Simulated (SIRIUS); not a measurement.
# GaP (P6_3mc) in SIRIUS: reference runs

Aim: a first look at GaP with PBE, on the cell as given.

All numbers are computed with SIRIUS 7.10.0; they aren't measurements. Logs are shortened: lines on timing, memory, paths and dates and some standing lists are left out, and cuts for length are marked. The log counts tension as positive stress, the text compression.

### Step 1. Starting point

The structure is hexagonal, space group P6_3mc (No. 186). Conventional cell: a = 3.842 Å, b = 3.842 Å, c = 6.333 Å, α = 90.00°, β = 90.00°, γ = 120.00°. Ga (site symmetry 3m) is surrounded by 4 P at 2.36 to 2.37 Å. Around P (site symmetry 3m) lie 4 Ga at 2.36 to 2.37 Å.

Measurements of this composition are mostly on another form, of space group No. 216.

### Step 2. Single point, PBE

Input file sirius.json:

```json
{
  "control": {
    "processing_unit": "cpu",
    "verbosity": 2,
    "num_bands_to_print": 27,
    "print_forces": true,
    "print_stress": true
  },
  "parameters": {
    "electronic_structure_method": "pseudopotential",
    "xc_functionals": ["XC_GGA_X_PBE", "XC_GGA_C_PBE"],
    "gk_cutoff": 9.0,
    "pw_cutoff": 18.0,
    "ngridk": [8, 8, 4],
    "shiftk": [0, 0, 0],
    "smearing": "fermi_dirac",
    "smearing_width": 0.0018374661,
    "num_bands": 27,
    "num_mag_dims": 0,
    "num_dft_iter": 100,
    "energy_tol": 1e-08,
    "density_tol": 1e-06
  },
  "iterative_solver": {
    "type": "davidson",
    "min_tolerance": 1e-10
  },
  "mixer": {
    "type": "anderson",
    "beta": 0.7,
    "max_history": 8
  },
  "settings": {
    "tol_ne": 1e-10
  },
  "unit_cell": {
    "lattice_vectors": [
      [1.0, 0.0, 0.0],
      [-0.5, 0.866025403794, 0.0],
      [0.0, 0.0, 1.648463336395]
    ],
    "lattice_vectors_scale": 7.2597965397,
    "atom_coordinate_units": "lattice",
    "atom_types": ["Ga", "P"],
    "atom_files": {
      "P": "P.json",
      "Ga": "Ga.json"
    },
    "atoms": {
      "Ga": [
        [0.3333333333, 0.6666666667, 5.449e-05],
        [0.6666666667, 0.3333333333, 0.50005449]
      ],
      "P": [
        [0.3333333333, 0.6666666667, 0.37394551],
        [0.6666666667, 0.3333333333, 0.87394551]
      ]
    }
  }
}
```

Potentials or basis: PseudoDojo 0.4.1 PBE standard (scalar relativistic).

The run is started by

```
$ upf_to_json P.upf
$ upf_to_json Ga.upf
$ OMP_NUM_THREADS=1 sirius.scf --input=sirius.json --output=out.json --task=0
```

The log of the run:

```text
[info] SIRIUS version : 7.10.0
[info] number of MPI ranks           : 1
[info] MPI grid                      : 1 1
[info] maximum number of OMP threads : 1
[fft] FFT context for density and potential
[fft] =====================================
[fft]   comm size                             : 1
[fft]   plane wave cutoff                     : 18
[fft]   grid size                             : 45 45 72   total : 145800
[fft]   grid limits                           : -22 22   -22 22   -35 36
[fft]   number of G-vectors within the cutoff : 26867
[fft]   local number of G-vectors             : 26867
[fft]   number of G-shells                    : 2692
[fft] FFT context for coarse grid
[fft] =====================================
[fft]   comm size                             : 1
[fft]   plane wave cutoff                     : 18
[fft]   grid size                             : 45 45 72   total : 145800
[fft]   grid limits                           : -22 22   -22 22   -35 36
[fft]   number of G-vectors within the cutoff : 26867
[fft]   local number of G-vectors             : 26867
[fft]   number of G-shells                    : 2692
[unit cell] lattice vectors
[unit cell]   a1 :       7.2597965397      0.0000000000      0.0000000000
[unit cell]   a2 :      -3.6298982698      6.2871682298      0.0000000000
[unit cell]   a3 :       0.0000000000      0.0000000000     11.9675084254
[unit cell] reciprocal lattice vectors
[unit cell]   b1 :       0.8654767765      0.4996832499     -0.0000000000
[unit cell]   b2 :       0.0000000000      0.9993664998      0.0000000000
[unit cell]   b3 :       0.0000000000     -0.0000000000      0.5250203371
[unit cell] unit cell volume :       546.23971470 [a.u.^3]
[unit cell] 1/sqrt(omega)    :         0.04278666
[unit cell] MT volume        :         0.00000000 ( 0.00%)
[unit cell] IT volume        :       546.23971470 (100.00%)
[unit cell] number of atom types : 2
[unit cell] type id : 0 symbol : Ga mt_radius :  19.010000 num_atoms : 2
[unit cell] type id : 1 symbol :  P mt_radius :  12.970000 num_atoms : 2
[unit cell] total number of atoms : 4
[unit cell] number of symmetry classes : 2
[unit cell] number of PAW atoms : 0
[unit cell] atom id  type id  class id             position                      vector_field
[unit cell] ------------------------------------------------------------------------------------------
[unit cell]      0        0        0      0.33333   0.66667   0.00005      0.00000   0.00000   0.00000
[unit cell]      1        0        0      0.66667   0.33333   0.50005      0.00000   0.00000   0.00000
[unit cell]      2        1        1      0.33333   0.66667   0.37395      0.00000   0.00000   0.00000
[unit cell]      3        1        1      0.66667   0.33333   0.87395      0.00000   0.00000   0.00000
[unit cell] atom id         position (Cartesian, a.u.)
[unit cell] ---------------------------------------------
[unit cell]      0      -0.000000    4.191445    0.000652
[unit cell]      1       3.629898    2.095723    5.984406
[unit cell]      2      -0.000000    4.191445    4.475196
[unit cell]      3       3.629898    2.095723   10.458950
[unit cell] class id : 0 atom id : 0 1
[unit cell] class id : 1 atom id : 2 3
[unit cell] minimum bond length:     4.454877
[unit cell] total number of pseudo wave-functions: 26
[sym] space group number   : 186
[sym] international symbol : P6_3mc
[sym] Hall symbol          : P 6c -2c
[sym] space group transformation matrix :
[sym]   1.0000 -0.0000  0.0000
[sym]   0.0000  1.0000  0.0000
[... 344 lines left out ...]
[diagonalize] ...
[diagonalize] ik:   25   -0.257911   -0.257911   -0.254771   -0.254771   -0.254539   -0.254539   -0.252209   -0.252209   -0.251849   -0.251849   -0.133349   -0.133349    0.118952    0.118952    0.199725    0.199725    0.224107    0.224107    0.404291    0.404291    0.434394    0.434394    0.483866    0.483866    0.515094    0.515094    0.619975
[diagonalize] ik:   26   -0.258563   -0.258563   -0.254442   -0.254442   -0.254168   -0.254168   -0.252335   -0.252335   -0.251741   -0.251741   -0.111956   -0.111956    0.080618    0.080618    0.190980    0.190980    0.204114    0.204114    0.384999    0.384999    0.436963    0.436963    0.500000    0.500000    0.535963    0.535963    0.649418
[diagonalize] ik:   27   -0.259009   -0.259009   -0.254225   -0.254225   -0.254014   -0.254014   -0.252317   -0.252317   -0.251648   -0.251648   -0.090167   -0.090167    0.043995    0.043995    0.177714    0.177714    0.211422    0.211422    0.365785    0.365785    0.418986    0.418986    0.507794    0.507794    0.590444    0.590444    0.659188
[diagonalize] ik:   28   -0.258874   -0.258874   -0.254239   -0.254239   -0.254022   -0.254022   -0.252309   -0.252309   -0.251778   -0.251778   -0.091168   -0.091168    0.052494    0.052494    0.158615    0.158615    0.211699    0.211699    0.380873    0.380873    0.465405    0.465405    0.493537    0.493537    0.523920    0.523920    0.670315
[diagonalize] ik:   29   -0.258987   -0.258987   -0.254125   -0.254125   -0.254000   -0.254000   -0.252210   -0.252210   -0.251886   -0.251886   -0.079637   -0.079637    0.038400    0.038400    0.144776    0.144776    0.217972    0.217972    0.373544    0.373544    0.462917    0.462917    0.492873    0.492873    0.578315    0.578315    0.617156
[find] Charges and magnetic moments
[find] --------------------------------------------------------------------------------
[find] total charge          : 36.000000
[find] Energy
[find] --------------------------------------------------------------------------------
[find] valence_eval_sum               :      -3.60763804
[find] <rho|V^{XC}>                   :     -31.49874762
[find] <rho|E^{XC}>                   :     -46.02792753
[find] <mag|B^{XC}>                   :       0.00000000
[find] <rho|V^{H}>                    :     104.65613297
[find] one-electron contribution      :     -76.76502339 (Ha),    -153.53004678 (Ry)
[find] hartree contribution           :      52.32806648
[find] xc contribution                :     -46.02792753
[find] ewald contribution             :     -96.39113327
[find] PAW contribution               :       0.00000000
[find] smearing (-TS)                 :      -0.00000000
[find] SCF correction                 :      -0.00000017
[find] Total energy                   :    -166.85601788 (Ha),    -333.71203575 (Ry)
[find] Free energy (E-TS)             :    -166.85601788 (Ha),    -333.71203575 (Ry)
[find] band gap (eV)                  :       1.36512029
[find] Efermi                         :       0.30900047
[find] iteration : 16, RMS : 1.006852291191e-08, energy difference : -3.780087354244e-12
[find] Hartree energy of density residual : 2.105599542210e-14
[find] bands are converged : true
[find] iterative solver converged : true
[find] converged after 17 SCF iterations!
[find] Charges and magnetic moments
[find] --------------------------------------------------------------------------------
[find] total charge          : 36.000000
[find] Energy
[find] --------------------------------------------------------------------------------
[find] valence_eval_sum               :      -3.60763804
[find] <rho|V^{XC}>                   :     -31.49874762
[find] <rho|E^{XC}>                   :     -46.02792753
[find] <mag|B^{XC}>                   :       0.00000000
[find] <rho|V^{H}>                    :     104.65613297
[find] one-electron contribution      :     -76.76502339 (Ha),    -153.53004678 (Ry)
[find] hartree contribution           :      52.32806648
[find] xc contribution                :     -46.02792753
[find] ewald contribution             :     -96.39113327
[find] PAW contribution               :       0.00000000
[find] smearing (-TS)                 :      -0.00000000
[find] SCF correction                 :      -0.00000017
[find] Total energy                   :    -166.85601788 (Ha),    -333.71203575 (Ry)
[find] Free energy (E-TS)             :    -166.85601788 (Ha),    -333.71203575 (Ry)
[find] band gap (eV)                  :       1.36512029
[find] Efermi                         :       0.30900047
[ground_state] === stress tensor components [kbar] ===
[ground_state] === stress_kin ===
[ground_state] -46857.339730    0.000000   -0.000000
[ground_state]     0.000000-46857.339729   -0.000000
[ground_state]    -0.000000   -0.000000-46855.479293
[ground_state] === stress_har ===
[ground_state] -9309.302071    0.000000    0.000000
[ground_state]     0.000000-9309.302070   -0.000000
[ground_state]     0.000000   -0.000000-9565.810600
[ground_state] === stress_ewald ===
[ground_state] 17432.807719   -0.000000    0.000000
[ground_state]    -0.00000017432.807719   -0.000000
[ground_state]     0.000000   -0.00000017051.603370
[ground_state] === stress_vloc ===
[ground_state]  1794.151084   -0.000000    0.000000
[ground_state]    -0.000000 1794.151084   -0.000000
[ground_state]     0.000000   -0.000000 2424.174953
[ground_state] === stress_xc ===
[ground_state] -7519.229180    0.000000    0.000000
[ground_state]     0.000000-7519.229180    0.000000
[ground_state]     0.000000    0.000000-7519.826675
[ground_state] === stress_core ===
[ground_state] 13331.447559   -0.000000    0.000000
[ground_state]    -0.00000013331.447559    0.000000
[ground_state]     0.000000    0.00000013331.339978
[ground_state] === stress_nonloc ===
[ground_state] 31101.482229   -0.000000    0.000000
[ground_state]    -0.00000031101.482228   -0.000000
[ground_state]     0.000000   -0.00000031108.365290
[ground_state] === stress_us_nl ===
[ground_state] 31101.482229   -0.000000    0.000000
[ground_state]    -0.00000031101.482228   -0.000000
[ground_state]     0.000000   -0.00000031108.365290
[ground_state] === stress_total ===
[ground_state]   -25.982391   -0.000000   -0.000000
[ground_state]    -0.000000  -25.982391   -0.000000
[ground_state]    -0.000000   -0.000000  -25.632976
[ground_state] ==== total Forces in Ha/bohr =====
[ground_state] atom:    0, force:       0.0000000     -0.0000000      0.0000680
[ground_state] atom:    1, force:      -0.0000000      0.0000000      0.0000680
[ground_state] atom:    2, force:      -0.0000000     -0.0000000     -0.0000684
[ground_state] atom:    3, force:       0.0000000      0.0000000     -0.0000684
[ground_state] ==== ultrasoft contribution from Qij =====
[ground_state] atom:    0, force:       0.0000000      0.0000000      0.0000000
[ground_state] atom:    1, force:       0.0000000      0.0000000      0.0000000
[ground_state] atom:    2, force:       0.0000000      0.0000000      0.0000000
[ground_state] atom:    3, force:       0.0000000      0.0000000      0.0000000
[ground_state] ==== non-local contribution from Beta-projector =====
[ground_state] atom:    0, force:       0.0000000     -0.0000000      0.0011669
[ground_state] atom:    1, force:      -0.0000000      0.0000000      0.0011669
[ground_state] atom:    2, force:      -0.0000000     -0.0000000     -0.0007545
[ground_state] atom:    3, force:       0.0000000      0.0000000     -0.0007545
[ground_state] ==== contribution from local potential =====
[ground_state] atom:    0, force:       0.0000000      0.0000000     -0.1004177
[ground_state] atom:    1, force:      -0.0000000     -0.0000000     -0.1004177
[ground_state] atom:    2, force:      -0.0000000      0.0000000      0.0996188
[ground_state] atom:    3, force:       0.0000000      0.0000000      0.0996188
[ground_state] ==== contribution from core density =====
[ground_state] atom:    0, force:      -0.0000000      0.0000000      0.0003283
[ground_state] atom:    1, force:       0.0000000     -0.0000000      0.0003283
[ground_state] atom:    2, force:       0.0000000     -0.0000000      0.0000578
[ground_state] atom:    3, force:       0.0000000      0.0000000      0.0000578
[ground_state] ==== Ewald forces from ions =====
[ground_state] atom:    0, force:       0.0000000      0.0000000      0.0989905
[ground_state] atom:    1, force:       0.0000000     -0.0000000      0.0989905
[ground_state] atom:    2, force:       0.0000000      0.0000000     -0.0989905
[ground_state] atom:    3, force:       0.0000000     -0.0000000     -0.0989905
[~DFT_ground_state] local op. applied: 29792
[~DFT_ground_state] evp. work count: 4205.81
[~DFT_ground_state] number of iterative solver steps: 1844
```

Wall time 2.6 min (1 thread of Arm Neoverse V2, shared host); peak memory 0.77 GiB.

What came out:

```yaml
Free_energy: -4540.3835 eV
Pressure: 2.6 GPa
Largest_force: 0.004 eV/Å
Band_gap_on_the_k_mesh: 1.37 eV
```

Forces on the atoms (eV/Å):
```
Ga   0.000  0.000  0.003
Ga   0.000  0.000  0.003
P    0.000  0.000 -0.004
P    0.000  0.000 -0.004
```

A k mesh can miss the band edges.
